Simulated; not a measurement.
# Rb2S3: reading a single point

```
CELL_PARAMETERS angstrom
3.73264 5.15456 0.00000
3.73264 -5.15456 0.00000
0.00000 0.00000 -7.71966
ATOMIC_POSITIONS crystal
S 0.06290 0.38550 0.15080
S 0.93710 0.61450 0.65080
S 0.61450 0.93710 0.15080
S 0.38550 0.06290 0.65080
Rb 0.57000 0.43000 0.31670
Rb 0.43000 0.57000 0.81670
Rb 0.10490 0.89510 0.03910
Rb 0.89510 0.10490 0.53910
S 0.79470 0.20530 0.00000
S 0.20530 0.79470 0.50000
```

Method: r2SCAN, no spin polarisation; PAW, plane waves to 500 eV, 4×4×4 Γ-centred mesh, fermi-dirac occupations (width 0.1 eV), atoms fixed.

Band edges: Within 0.7 eV of the edges, the states project mainly on S p (94 %) below the gap and on S p (69 %) and S s (14 %) above it.
Formation energy: -0.95 eV an atom against the elements' usual phases (free molecules for gases, crystals otherwise, with no correction for O₂ or N₂), so it is bound against them; other compounds may still compete. Relaxing would lower it.
Electronic structure: The gap is 1.61 eV, indirect (the least direct gap found is 1.66 eV). A semilocal functional usually gives too small a gap.
Charges: Bader charges in e: Rb +0.81, S -0.71 to -0.21. In the mean Rb gives up most and S takes most.
Forces: The largest is on Rb6 (and as large on other atoms): 0.06 eV/Å, components (0.00, -0.03, 0.04). It makes 5° with the line to a nearest neighbour, S10 at 3.37 Å, pointing towards it.

Origin: a database entry at a rescaled volume.

Timing: the run behind this (10 atoms in its input) took 2.9 min (wall time) on one thread (processor not recorded). The program was a development build.
